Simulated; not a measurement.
Here is a calculation.

input

```
crystal:
  lattice:
    - [0.0, 3.189, 3.189]
    - [3.189, 0.0, 3.189]
    - [3.189, 3.189, 0.0]
  atoms:
    - { symbol: Ge, position: [0.0, 0.0, 0.0] }
    - { symbol: Mg, position: [0.75, 0.75, 0.75] }
    - { symbol: Mg, position: [0.25, 0.25, 0.25] }
hamiltonian:
  xc: hse06
  pseudopotentials: { kind: paw }
kpoints:
  mp_grid: { grid: [6, 6, 6] }
  band_path:
    path:
      - [[0.0, 0.0, 0.0], [0.5, 0.0, 0.5], [0.5, 0.25, 0.75], [0.375, 0.375, 0.75], [0.0, 0.0, 0.0], [0.5, 0.5, 0.5], [0.625, 0.25, 0.625], [0.5, 0.25, 0.75], [0.5, 0.5, 0.5], [0.375, 0.375, 0.75]]
      - [[0.625, 0.25, 0.625], [0.5, 0.0, 0.5]]
    npoints: 4
scf:
  occupations: { method: fermi_dirac, width: 0.05 }
  n_extra_bands: 7
output:
  forces: true
  stress: true
  eigenvalues: true
  fatbands: false
  write_density: true
  write_potential: true
  elf: true
  volumetric_format: npy
```

Predict the pressure.

0.1 GPa.

What does it give for the band gap along the path?

0.52 eV, indirect (least direct gap 1.72 eV).

Estimate the band gap on the k mesh.

0.52 eV, indirect (least direct gap 1.72 eV).

Levels at the corners of the path, in eV from the valence-band top:
| point | band 14 | band 15 | band 16 | band 17 | band 18 | band 19 | band 20 | band 21 |
| --- | --- | --- | --- | --- | --- | --- | --- | --- |
| Γ | -10.85 | 0.00 | 0.00 | 0.00 | 1.72 | 3.40 | 3.40 | 3.40 |
| X | -8.88 | -5.01 | -2.23 | -2.23 | 0.52 | 1.02 | 8.87 | 8.87 |
| W | -8.85 | -4.04 | -4.04 | -2.95 | 3.29 | 4.45 | 4.48 | 4.48 |
| K | -8.91 | -4.52 | -3.86 | -1.85 | 1.15 | 3.74 | 6.88 | 6.93 |
| Γ | -10.85 | 0.00 | 0.00 | 0.00 | 1.72 | 3.40 | 3.40 | 3.40 |
| L | -9.42 | -5.38 | -0.81 | -0.81 | 1.60 | 3.32 | 3.32 | 5.53 |
| U | -8.91 | -4.52 | -3.86 | -1.85 | 1.15 | 3.74 | 6.88 | 6.93 |
| W | -8.85 | -4.04 | -4.04 | -2.95 | 3.29 | 4.45 | 4.48 | 4.48 |
| L | -9.42 | -5.38 | -0.81 | -0.81 | 1.60 | 3.32 | 3.32 | 5.53 |
| K | -8.91 | -4.52 | -3.86 | -1.85 | 1.15 | 3.74 | 6.88 | 6.93 |
| U | -8.91 | -4.52 | -3.86 | -1.85 | 1.15 | 3.74 | 6.88 | 6.93 |
| X | -8.88 | -5.01 | -2.23 | -2.23 | 0.52 | 1.02 | 8.87 | 8.87 |

Caveat: the PAW data sets come from PBE, with cores solved anew for the run's functional, which leaves a small shift of forces and pressure; the thresholds are loose for stress.

Cost: the HSE06 band structure behind this (3 atoms in its input) needed 71 s of wall time on one NVIDIA H100 GPU, with 2 threads of AMD EPYC 7R13 (Zen 3). The host was shared with other jobs. The program was a development build.
